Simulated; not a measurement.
**NaCoO2 (R-3m) under strain**

A 4-atom cell of NaCoO2 (R-3m) from a materials database, relaxed with r2SCAN. Space group R-3m (No. 166), trigonal; a = 2.882 Å, c = 15.481 Å in the conventional setting, 9.28 Å³ an atom. Na is surrounded by 6 O at 2.31 Å; Co is surrounded by 6 O at 1.93 Å; O is surrounded by 3 Co at 1.93 Å and 3 Na at 2.31 Å.

The axes x, y and z are those of this cell:
```yaml
crystal:
  lattice:
    - [1.44075, 0.83182, 5.16018]
    - [-1.44075, 0.83182, 5.16018]
    - [0.00000, -1.66364, 5.16018]
  atoms:
    - { symbol: Na, position: [0.00000, 0.00000, 0.00000] }
    - { symbol: Co, position: [0.50000, 0.50000, 0.50000] }
    - { symbol: O, position: [0.23018, 0.23018, 0.23018] }
    - { symbol: O, position: [0.76982, 0.76982, 0.76982] }
```

Unstrained: With PBE the valence top lies at k = (0.370, 0.370, -0.458) and the conduction bottom at k = (0.240, 0.240, -0.495), 0.981 eV higher; the smallest vertical gap, at k = (0.240, 0.240, -0.495), is 1.054 eV. The r2SCAN gap is indirect, 1.774 eV (k = (0.370, 0.370, -0.458) to k = (0.240, 0.240, -0.495)), below the direct gap of 1.881 eV at k = (0.240, 0.240, -0.495). With HSE06 the valence top lies at k = (0.370, 0.370, -0.458) and the conduction bottom at k = (0.240, 0.240, -0.495), 4.098 eV higher; the smallest vertical gap, at k = (1/4, 1/4, -1/2), is 4.239 eV. Meshes: PBE 10×10×10, r2SCAN 10×10×10, HSE06 8×8×8. Strains are changes of length per length. After each strain the atoms were relaxed again with r2SCAN in this cell and within any symmetry left, so distortions that break it or need a larger cell weren't tested; points keep the names that they have in the unstrained zone. The values are computed, spin-unpolarised, and not measurements.

Changes of the least gap in eV (an overlap counts as a negative gap):
```tsv
strain	volume change (%)	space group	PBE	r2SCAN	HSE06	energy rise, r2SCAN (meV/atom)
isotropic -3.68 % on every length	-10.6	R-3m	+0.218	+0.227	–	65.2
uniaxial -4.18 % along z	-4.2	R-3m	+0.041	+0.022	+0.018	13.1
uniaxial -2.83 % along x	-2.8	C2/m	+0.009	+0.019	+0.036	8.8
isotropic +1.24 % on every length	+3.8	R-3m	-0.070	-0.072	-0.084	6.3
```

Isotropic -3.68 % on every length. r2SCAN: the gap goes from 1.774 to 2.001 eV (+0.227 eV); the edges go from (0.370, 0.370, -0.458) → (0.240, 0.240, -0.495) to (0.339, 0.339, -0.464) → (1/4, 1/4, -0.495). Stress change with r2SCAN, compression positive: xx +25.22, yy +25.22, zz +19.90 GPa.

Uniaxial -4.18 % along z, other directions held. HSE06: the gap goes from 4.098 to 4.116 eV (+0.018 eV); the edges go from (0.370, 0.370, -0.458) → (0.240, 0.240, -0.495) to (0.365, 0.365, -0.469) → (0.234, 0.234, -0.495). Stress change with r2SCAN, compression positive: xx +3.93, yy +3.93, zz +11.19 GPa.

Uniaxial -2.83 % along x, other directions held. HSE06: the gap goes from 4.098 to 4.134 eV (+0.036 eV); the edges go from (0.370, 0.370, -0.458) → (0.240, 0.240, -0.495) to (1/3, -0.464, 0.359) → (0.247, 0.247, -0.490). Stress change with r2SCAN, compression positive: xx +11.03, yy +2.82, zz +2.48, yz +1.00 GPa.

Isotropic +1.24 % on every length. HSE06: the gap goes from 4.098 to 4.014 eV (-0.084 eV); the edges go from (0.370, 0.370, -0.458) → (0.240, 0.240, -0.495) to (3/8, 0.380, -0.458) → (0.237, 0.237, -0.495). Stress change with r2SCAN, compression positive: xx -6.07, yy -6.07, zz -4.47 GPa.

Where an edge lies off the special points, it is a point of the mesh or the k point where a search put PBE's edge or least direct gap, reused for the other functionals, whose own edges may lie a little apart.

Coordinates of k points refer to the reciprocal vectors of the primitive cell of the runs.

Wall time of the runs with 4 atoms in the input: PBE single point (5 runs), 1.9 to 4.1 s each; r2SCAN single point (5 runs), 4.7 to 11 s each; HSE06 single point (4 runs), 2.8 to 3.6 min each. They ran on 4 threads of Arm Neoverse V1. Launch command: `dft run input.yaml --threads 4 --pin off --max-ram 4608MiB --backend cpu --events-out ev --progress --plain --runs-dir out`. Each time covers all that its run computed. The hosts were shared, so the times are rough. The program was a development build.
